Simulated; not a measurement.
**HgBr, one cell by several methods**

```
Hg Br
1.0
    -2.40890    2.29770    5.56000
     2.29770   -2.40890    5.56000
     2.36230    2.36230   -5.60660
Hg Br
2 2
Direct
  0.10800 0.10800 0.00000
  0.89200 0.89200 0.00000
  0.35800 0.35800 0.00000
  0.64200 0.64200 0.00000
```

Atoms are numbered in the order listed.

The cell comes from COD entry 1011070, which wasn't checked; take it as a given geometry. It is an old determination, and later ones may differ. The listed cell was then made from it by scaling, straining or moving an atom.

No spin–orbit coupling, which matters for the heavy atoms here.

All numbers are computed: DFT, PBEsol, PAW with the program's default frozen-core files, scalar-relativistic; DFT, PBEsol, all-electron LAPW, scalar-relativistic.

For PAW: a Γ-centred 7×7×7 k mesh, Fermi–Dirac smearing of 0.02 eV, cutoff 420 eV, no spin polarisation; the PAW files were made with PBE, and the program remakes their frozen cores for this functional. LAPW targets a basis error of 1 meV/atom. The runs share mesh, smearing and spin set-up. Plane-wave (PAW) pressures include the program's estimate of the Pulay term.

Stress and pressure are positive in compression.

The change that made this cell: equal xy, yz and zx engineering shear strains of -2 %.

PAW results:

```
              quantity     PAW
        pressure (GPa)    0.18
       stress xx (GPa)   -1.24
       stress zz (GPa)    3.02
       stress yz (GPa)    0.15
       stress xz (GPa)    0.15
       stress xy (GPa)    0.22
force on Hg1, z (eV/Å)   3.380
force on Br3, z (eV/Å)  -1.100
         band gap (eV)   1.363
```

(1) What does LAPW (all electrons) give for the same quantities?

Results:

(1) 
```json
{"quantity": "pressure (GPa)", "LAPW": "0.19"}
{"quantity": "stress xx (GPa)", "LAPW": "-1.24"}
{"quantity": "stress zz (GPa)", "LAPW": "3.05"}
{"quantity": "stress yz (GPa)", "LAPW": "0.15"}
{"quantity": "stress xz (GPa)", "LAPW": "0.15"}
{"quantity": "stress xy (GPa)", "LAPW": "0.22"}
{"quantity": "force on Hg1, z (eV/Å)", "LAPW": "3.386"}
{"quantity": "force on Br3, z (eV/Å)", "LAPW": "-1.100"}
{"quantity": "band gap (eV)", "LAPW": "1.366"}
```

Time and hardware: of two timed runs behind this (inputs of 4 atoms), the shorter took 13 s of wall time and the longer 3.4 min, on one thread of Intel Xeon 6975P-C (Granite Rapids). Launch command: `dft run input.yaml --threads 1 --pin off --max-ram 4096MiB --backend cpu --events-out ev --progress --plain --runs-dir out`. The hosts were shared with other jobs. The program was a development build.
